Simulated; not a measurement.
**SrFe2As2**

**What was measured.** A cell as deposited of tetragonal SrFe2As2 (space group I4/mmm), temperature not stated, from the Crystallography Open Database (2008), has a, c = 3.924, 12.364 Å and 19.04 Å³/atom.

Method: r²SCAN, scalar-relativistic; collinear spin; PAW, 500 eV, 8×8×8 k-mesh, Gaussian smearing of 0.05 eV. The datasets are the program's generated set soft_2.

Space group I4/mmm (No. 139). a = 3.892 Å, b = 3.892 Å, c = 12.908 Å, α = 90.00°, β = 90.00°, γ = 90.00°
| atom | site | symmetry | x | y | z |
| --- | --- | --- | --- | --- | --- |
| Sr | 2a | 4/mmm | 0.0000 | 0.0000 | 0.0000 |
| Fe | 4d | -4m2 | 0.5000 | 0.0000 | 0.2500 |
| As | 4e | 4mm | 0.0000 | 0.0000 | 0.3677 |

The chain of runs began from a cell as deposited in COD, expanded in volume.

Magnetic state: ferromagnetic, site spin moments Fe 2.99 μB.

The cell above was scaled in volume, and shape and atoms were relaxed at each volume within its symmetry. Energies are counted from the cell above.

| V (Å³/atom) | ΔE (meV/atom) | P from the stress (GPa) |
| --- | --- | --- |
| 18.768 | 6.95 | 2.81 |
| 19.159 | 1.65 | 1.42 |
| 19.550 | 0.00 | 0.00 |
| 19.941 | 1.62 | -1.26 |
| 20.332 | 6.09 | -2.31 |

Problem. Do the energies and the pressures agree? Compare −ΔE/ΔV between neighbouring points (1 meV/Å³ = 0.1602 GPa) with the mean of their pressures.

Solution. 
| interval (Å³/atom) | −ΔE/ΔV (GPa) | mean P (GPa) |
| --- | --- | --- |
| 18.77 to 19.16 | 2.2 | 2.1 |
| 19.16 to 19.55 | 0.7 | 0.7 |
| 19.55 to 19.94 | -0.7 | -0.6 |
| 19.94 to 20.33 | -1.8 | -1.8 |
They differ by 0.06 GPa at most.

Problem. What do the two routes give for V0, B0 and B0′?

Solution. A third-order Birch–Murnaghan fit of the energies: V0 = 19.54 Å³/atom, B0 = 67 GPa, B0′ = 5.2. A polynomial of P in ln V, with B = −dP/d ln V at P = 0: V0 = 19.55 Å³/atom, B0 = 68 GPa, B0′ = 3.7. The two B0′ disagree, so these points don't fix it: the range is narrow, and mesh and smearing noise enter a third derivative strongly.

The largest spin moment goes from 2.92 to 3.04 μB along the curve.

B0·V0 = 66.5 GPa × 19.54 Å³ = 8.11 eV/atom sets the scale: near the minimum ΔE ≈ ½ B0 V0 x², with x = V/V0 − 1, and a pressure of 0.7 GPa squeezes the volume by about 1 %. At the ends of the curve: x = −4.0 % predicts 6.4 meV/atom and the run gives 7.0; x = +4.0 % predicts 6.6 meV/atom and the run gives 6.1. The curve is steeper than the parabola on the compressed side and flatter on the expanded side: the bulk modulus rises with pressure.

The moment grows with the volume: wider spacing narrows the bands, and exchange then polarises them more fully.

**Against experiment.** r²SCAN gives 3.892, 12.908 Å and 19.55 Å³/atom, +2.7 % in volume (+0.9 % in length) from the database's cell. The axes miss by −0.8 %, +4.4 %, so errors cancel in the volume. The static lattice lacks zero-point motion and thermal expansion, roughly 1.0 to 2.4 % in volume at 300 K (room temperature assumed) by Grüneisen's rule, γ·3k_BT/(B0·V0) with γ of 1 to 2.5, so this level's own overestimate is larger than the figure, nearer 3.6 to 5.1 %.

The run wasn't fully tested for a lower electronic state. Site moments are of spin, integrated over atomic spheres. The run is a metal.

The equation of state describes a large-moment ferromagnetic branch, not the phase known from experiment. SrFe2As2 is paramagnetic at room temperature and orders at low temperature in antiferromagnetic stripes, with an Fe moment far below the 2.99 μB found here. The imposed ferromagnetic alignment and r²SCAN's tendency to over-polarise itinerant metals are the likely causes.

The lattice error fits this picture: a is slightly short while c is 4.4 % too long. Strong exchange splitting moves electrons into Fe–As antibonding states, which probably pushes As away from the Fe plane and stretches the cell along c. Missing dispersion between the layers could contribute to the same error, and the data don't separate the two.

The moment changes only from 2.92 to 3.04 μB along the curve, so the bulk modulus is that of a lattice which keeps a large Fe moment throughout. It shouldn't be carried over to the paramagnetic or stripe phase, where moment and As height respond differently to pressure.

Time and hardware: 5 of the runs behind this (inputs of 5 atoms) took 92 s to 2.5 min of wall time each (median 1.8 min), on 4 threads of Arm Neoverse V2. Launch command: `dft run input.yaml --threads 4 --pin off --max-ram 7168MiB --backend cpu --events-out ev --progress --plain --runs-dir out`. The hosts were shared, so the times are rough. The program was a development build.
